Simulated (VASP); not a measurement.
AlRh: single point with PBE

AlRh:

```xyz
2
Lattice="2.9773 0.0000 0.0000 0.0000 2.9773 0.0000 0.0000 0.0000 2.9773" Properties=species:S:1:pos:R:3 pbc="T T T"
Rh    1.4887    1.4887    1.4887
Al    0.0000    0.0000    0.0000
```

The cell comes from a database or a generator and needn't be the stable form of this composition.

- Program: VASP 6.6.1
- Task: single point
- Functional: PBE
- Potentials or basis: VASP PAW PBE potentials, release 64 (Rh_pv, Al)
- Cutoff: 520 eV
- k mesh: 9 × 9 × 9
- Occupations: fermi-dirac, width 0.05 eV
- Spin: no spin polarisation
- Further INCAR settings: ALGO = Normal; EDIFF = 1e-07; NBANDS = 16

| Item | Value |
| --- | --- |
| Pressure | 4.9 GPa |
| Band gap on the k mesh | none (metal or under the smearing width) |

Levels at points of the mesh, in eV from the Fermi level:
```
           k point  band 7  band 8  band 9  band 10  band 11  band 12
(0.00, 0.00, 0.00)   -1.65   -1.65   -1.65     5.12     5.12     5.12
```

Wall time 15 s on 1 thread of Intel(R) Xeon(R) Platinum 8488C (Sapphire Rapids), with other jobs on the host, peak memory 0.14 GiB.
